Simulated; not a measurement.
Crystal: YNi2P2.

```
Y Ni P
1.0
    -1.92950    1.92950    4.66600
     1.92950   -1.92950    4.66600
     1.92950    1.92950   -4.66600
Y Ni P
1 2 2
Direct
  0.00000 0.00000 0.00000
  0.25000 0.75000 0.50000
  0.75000 0.25000 0.50000
  0.62500 0.62500 0.00000
  0.37500 0.37500 0.00000
```

Base run:

- Program: an electronic-structure code
- Functional: PBE
- Potentials or basis: built-in PAW
- Cutoff: 420 eV (not typed: the program's choice for these potentials)
- k mesh: 7 × 7 × 7
- Occupations: fermi-dirac, width 0.05 eV
- Spin: collinear spin, ferromagnetic start
- Starting moments: [0.0, 1.0, 1.0, 0.0, 0.0] μB
- Hubbard terms: Ni d U = 3 eV, Y d U = 3 eV

Its results: band gap on the k mesh none (metal or under the smearing width); pressure 6.6 GPa; net moment 0.00 μB per cell; largest force 0.422 eV/Å.

Problem. After a change of settings the same cell gave: band gap on the k mesh none (metal or under the smearing width); pressure 9.5 GPa; net moment 0.00 μB per cell; largest force 0.547 eV/Å. Which change was it?
A. hubbard terms from Ni d U = 3 eV, Y d U = 3 eV to none; hubbard projectors from ortho-atomic (the default) to none
B. hubbard terms from Ni d U = 3 eV, Y d U = 3 eV to Ni d U = 4 eV, Y d U = 4 eV
C. hubbard terms from Ni d U = 3 eV, Y d U = 3 eV to Ni d U = 5 eV, Y d U = 5 eV

Solution. C.

Caveats: the magnetic or orbital state may not be the lowest; the cell's inner coordinates are idealised or old, which leaves forces on the atoms; the U is typed as a test and isn't derived for this compound; the starting moments weren't kept.

Wall-clock times with 5 atoms in the input: PBE single point, 4.9 s; PBE+U single point (6 runs), 8.5 to 23 s each. They ran on 2 threads of Intel Xeon 6975P-C (Granite Rapids). Launch command: `dft run input.yaml --threads 2 --pin off --max-ram 5632MiB --backend cpu --events-out ev --progress --plain --runs-dir out`. The times give a sense of scale, and aren't a controlled comparison. The hosts were shared with other jobs. The program was a development build.
